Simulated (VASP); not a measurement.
# AlAgS2: equation of state with PBE

Crystal: AlAgS2.

```
CELL_PARAMETERS angstrom
3.54026 0.00000 0.00000
-1.77013 3.06596 0.00000
0.00000 0.00000 6.89818
ATOMIC_POSITIONS crystal
Ag 0.33333 0.66667 0.54322
S 0.66667 0.33333 0.80480
S 0.33333 0.66667 0.18870
Al 0.00000 0.00000 0.00829
```

The cell comes from a database or a generator and needn't be the stable form of this composition.

```
Program             : VASP 6.6.1
Task                : equation of state
Functional          : PBE
Potentials or basis : VASP PAW PBE potentials, release 64 (Ag, S, Al)
Cutoff              : 520 eV
k mesh              : 9 × 9 × 4
Occupations         : fermi-dirac, width 0.05 eV
Spin                : no spin polarisation
```

```yaml
Equilibrium_volume: 18.67 Å³/atom
Bulk_modulus_at_fixed_shape_and_positions: 82 GPa
Pressure_derivative_of_the_bulk_modulus: 4.5
```

Energy against volume, from the lowest point:
```tsv
volume (Å³/atom)	energy (meV/atom)
17.596	17.69
17.970	7.24
18.344	1.51
18.719	0.00
19.093	2.27
19.467	7.92
19.842	16.60
```

All runs of the series together: 14 min on 1 thread of AMD EPYC 7R43 64-Core Processor (Zen 3), with other jobs on the host.

Caveat: the cell was scaled at fixed shape and fractional positions, which overstates the stiffness of a crystal with free parameters, most of all of layers and chains.
